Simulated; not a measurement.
Sb: the change of pressure with volume per atom

Results calculated with an electronic-structure code, not measured. Periodic Kohn-Sham DFT of a crystal at fixed atoms; pressure and stress are positive in compression; the energy is the free energy less that of spherical unpolarised free atoms; site moments are those in the method's own spheres, positive along +z.

Cell of the first row (space group Pm-3m, No. 221):
```
CELL_PARAMETERS angstrom
3.04430 0.00000 0.00000
0.00000 3.04430 0.00000
0.00000 0.00000 3.04430
ATOMIC_POSITIONS crystal
Sb 0.00000 0.00000 0.00000
```

Settings of every row: method frozen-core PAW; functional PBE; relativity scalar; k mesh 13x13x13; filling fermi-dirac; smearing width 0.05 eV; wave cutoff 420 eV; paw set soft_2.

Atom start moment: 0 on all atoms.

Limits: no spin-orbit coupling on heavy atoms; the cell comes from a prototype or a list of computed structures and needn't be the stable phase.

```csv
row,volume per atom (Å³),pressure (GPa)
1,28.213,4.015
2,29.661,0.655
3,29.677,0.624
4,30.292,-0.532
5,30.608,-1.071
6,30.923,-1.578
7,31.554,-2.504
8,31.798,?
9,32.186,-3.325
10,32.501,-3.7
11,33.448,-4.702
```

Question: what pressure should row 8 give?

Worked fit of pressure. Take u = (V_r/V)^(2/3) − 1 with V_r = 30.765 Å³ an atom, which is twice the finite (Eulerian) strain; such expansions in the strain, on which the Birch-Murnaghan equation of state is built, carry the rest volume and the bulk modulus. The shown rows have u = 0.05943, 0.02466, 0.02429, 0.01038, 0.00342, -0.00341, -0.01674, -0.02965, -0.03593, -0.05422. Least squares give pressure = −1.3276 + 74.213 × u + 241.47 × u² + 378.2 × u³ GPa; a parabola predicts inner rows, each left out in turn, worse (root mean square 0.015 against 0.00083 GPa). The rows lie off it by 0.000, 0.000, 0.001, -0.001, 0.000, 0.000, 0.000, 0.001, 0.000, 0.000. The pressure vanishes at u = 0.0169, or V = 30 Å³ an atom, and there the bulk modulus at fixed shape and fractions is B = −V dP/dV = (2/3)(1 + u) dP/du = 56.1 GPa. The withheld row has u = -0.02178, so the fit gives −1.3276 + 74.213 × (-0.02178) + 241.47 × (-0.02178)² + 378.2 × (-0.02178)³ = -2.833 GPa.

The calculation gave -2.832 GPa. The fit lies 0.001 GPa (0.011 % of the column's range) below it, one unit of the last digit.

Run times: 11 timed runs behind this took 1.5 to 4.7 s of wall time each (median 1.6 s), on one thread of Intel Xeon 6975P-C (Granite Rapids), where recorded. Launch command of the longest: `dft run input.yaml --threads 1 --pin off --max-ram 2048MiB --backend cpu --events-out ev --progress --plain --runs-dir out`. Some hosts were shared, and the program was a development build.
